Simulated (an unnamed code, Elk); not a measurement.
# MnHg: Kohn–Sham core eigenvalues

```yaml
crystal:
  lattice:
    - [3.31500, 0.00000, 0.00000]
    - [0.00000, 3.31500, 0.00000]
    - [0.00000, 0.00000, 3.31500]
  atoms:
    - { symbol: Mn, position: [0.50000, 0.50000, 0.50000] }
    - { symbol: Hg, position: [0.00000, 0.00000, 0.00000] }
```

Atom numbers follow the list: Mn1, Hg2.

The cell is COD entry 1522376, as deposited and not checked against the literature; nothing was relaxed.

Runs of this kind can end on a higher state of the open shell or of the magnetic order, so this needn't be the ground state of the method.

All numbers below come from DFT, PBE, all-electron APW+lo, Dirac cores, scalar-relativistic bands in Elk 11.2.3 with local patches.

Settings: a Γ-centred 10×10×10 k mesh, Fermi–Dirac smearing of 0.0544 eV, R·Kmax = 8 on the mean sphere radius, lmax = 10, spin-polarised from start moments Mn1 up, ending with a cell moment of 3.90 μB; the unnamed code's LAPW agrees with Elk's plain run of this crystal in finding no gap and within 0.2 μB a magnetic atom in the moment (where the two part, Elk's levels and gaps are left out).

Levels are Kohn–Sham eigenvalues in eV below the Fermi level. Cores are solved by the Dirac equation on point nuclei, without Breit or QED terms; the bands are scalar-relativistic. These are initial-state values: measured binding energies are usually larger (except deep s levels of the heaviest atoms), while splittings and shifts carry over better.

Mn1 (sphere radius 2.31 bohr, 23.41 e inside): 1s 6422.0, 2s 737.13, 2p1/2 630.39, 2p3/2 619.95

(1) List the core levels of Hg2.

(2) What are the spin–orbit splittings of the core shells of Mn1?

## Answers

(1) 1s 83047.4, 2s 14704.8, 2p1/2 14105.7, 2p3/2 12157.6, 3s 3487.6, 3p1/2 3218.4, 3p3/2 2786.8, 3d3/2 2342.3, 3d5/2 2249.9, 4s 765.19, 4p1/2 649.85, 4p3/2 545.64, 4d3/2 357.46, 4d5/2 338.03, 4f5/2 95.88, 4f7/2 91.68, 5s 115.56.

(2) 2p 10.4 eV.

Wall times with 2 atoms in the input: unnamed code, 92 s on one thread (processor not recorded). Time covers all that its run computed. Some hosts were shared with other jobs. The unnamed code was a development build.
